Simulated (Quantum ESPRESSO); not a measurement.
**ZrPbO3 in Quantum ESPRESSO: the effect of functional**

Crystal: ZrPbO3.

```
Pb Zr O
1.0
     4.20893    0.00000    0.00000
     0.00000    4.20893    0.00000
     0.00000    0.00000    4.20893
Pb Zr O
1 1 3
Direct
  0.50000 0.50000 0.50000
  0.00000 0.00000 0.00000
  0.00000 0.50000 0.00000
  0.00000 0.00000 0.50000
  0.50000 0.00000 0.00000
```

The cell is a database's computed one.

Alike in all runs:

- Program: Quantum ESPRESSO 7.5
- Task: phonons
- Cutoff: 1143 eV
- Density cutoff: 4572 eV
- k mesh: 2 × 2 × 2, shifted
- Occupations: fermi-dirac, width 0.05 eV
- Spin: no spin polarisation

Each run relaxes the cell or the atoms first.

Q: One run gave: relaxed volume 13.87 Å³/atom; dielectric constant 9.09 mean. Which functional did it use?
A. WC
B. vdW-DF-cx
C. RPBE
D. BLYP
E. LDA

A: E.

```tsv
functional	potentials or basis	relaxed volume (Å³/atom)	dielectric constant (mean)
LDA	PseudoDojo 0.4.1 SR LDA standard	13.87	9.09
PBEsol	PseudoDojo 0.4.1 SR PBEsol standard	14.20	8.98
BLYP	PseudoDojo 0.4.1 SR PBE standard	15.14	8.35
WC	PseudoDojo 0.4.1 SR PBE standard	14.24	9.06
RPBE	PseudoDojo 0.4.1 SR PBE standard	14.95	8.28
vdW-DF-cx	PseudoDojo 0.4.1 SR PBE standard	14.29	8.85
```

Caveats: all runs use coarse meshes; some modes are imaginary; the potentials were made for another functional, which shifts forces and pressure (some runs); the acoustic modes lie far from zero, so the frequencies are unreliable (some runs).

Runs at the PBE level aren't shown here.

Wall-clock times: LDA phonon run, 2.4 min; PBEsol phonon run, 2.6 min; WC phonon run, 2.6 min; BLYP phonon run, 2.9 min; RPBE phonon run, 3 min; vdW-DF-cx phonon run, 7.8 min. They ran on one thread of Arm Neoverse V2. The times give a sense of scale, and aren't a controlled comparison. The hosts were shared with other jobs.
